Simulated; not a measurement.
## Energy ranking of Ir structures

All numbers below come from DFT PBE, scalar-relativistic, plane waves, PAW. Settings: cutoff 420 eV, Γ-centred meshes no coarser than 0.19 Å⁻¹ for metals and 0.3 Å⁻¹ for insulators (2π included), Gaussian smearing.

These are static lattice energies at zero pressure. Only the structures computed here compete, so a lower one can exist. For metals, differences of a few meV/atom aren't resolved. Spin–orbit coupling is left out. No run is spin-polarised.

```
 #                          started from         space group  atoms  V (Å³/atom)  ΔE (meV/atom)  gap on mesh (eV)
 1                         database cell     Fm-3m (No. 225)      1         14.5              0              0.00
 2                             dhcp type  P6_3/mmc (No. 194)      4         14.5             36              0.00
 3                    samarium (9R) type      R-3m (No. 166)      3         14.5             50              0.00
 4                         database cell  P6_3/mmc (No. 194)      2         14.6             75              0.00
 5   sites of a reported C cell, changed      R-3m (No. 166)      4         14.9            152              0.00
 6   sites of a reported O cell, changed  P6_3/mmc (No. 194)      4         15.1            162              0.00
 7   sites of a reported O cell, changed      R-3m (No. 166)      2         15.1            180              0.00
 8  sites of a reported Hg cell, changed    I4/mmm (No. 139)      1         15.0            325              0.00
 9                            omega type    P6/mmm (No. 191)      3         15.0            336              0.00
10        black phosphorus type, changed       Fmmm (No. 69)      2         15.3            350              0.00
11           alpha-gallium type, changed    I4/mmm (No. 139)      2         16.0            384              0.00
12              beta-tungsten (A15) type     Pm-3n (No. 223)      8         15.1            524              0.00
13                 simple hexagonal type    P6/mmm (No. 191)      1         15.9            567              0.00
14                         a random cell      P6_2 (No. 171)      6         16.4            637              0.00
15                              bcc type     Im-3m (No. 229)      1         15.0            650              0.00
16                         beta-tin type  I4_1/amd (No. 141)      2         16.2            677              0.00
17                         a random cell     Pm-3m (No. 221)      3         17.3            774              0.00
18           sites of a reported Si cell      Ia-3 (No. 206)      8         18.5            791              0.00
19                      alpha-boron type      R-3m (No. 166)     12         20.1            833              0.00
20                     simple cubic type     Pm-3m (No. 221)      1         17.0           1001              0.00
21                          diamond type     Fd-3m (No. 227)      2         21.6           1013              0.00
22                      lonsdaleite type  P6_3/mmc (No. 194)      4         21.7           1065              0.00
23                graphite type, changed  P6_3/mmc (No. 194)      4         19.3           1482              0.00
```

The lowest structure: Space group Fm-3m (No. 225), cubic, a = 3.871 Å. Around Ir lie 12 Ir at 2.74 Å.

```xyz
1
Lattice="0.0000 1.9353 1.9353 1.9353 0.0000 1.9353 1.9353 1.9353 0.0000" Properties=species:S:1:pos:R:3 pbc="T T T"
Ir    0.0000    0.0000    0.0000
```

The second: Space group P6_3/mmc (No. 194), hexagonal, a = 2.740 Å, c = 8.937 Å. Ir on Wyckoff site a (2 atoms of the primitive cell) is coordinated by 12 Ir at 2.74 Å; Ir on Wyckoff site d (2 atoms of the primitive cell) has 12 Ir at 2.74 Å.

Time and hardware: 42 of the runs behind this (PBE cell relaxation) took 2.8 s to 4.3 min of wall time each (median 66 s), on 1 to 4 threads of various Arm Neoverse and Intel Xeon processors (where recorded). Some hosts were shared, and the program was a development build.
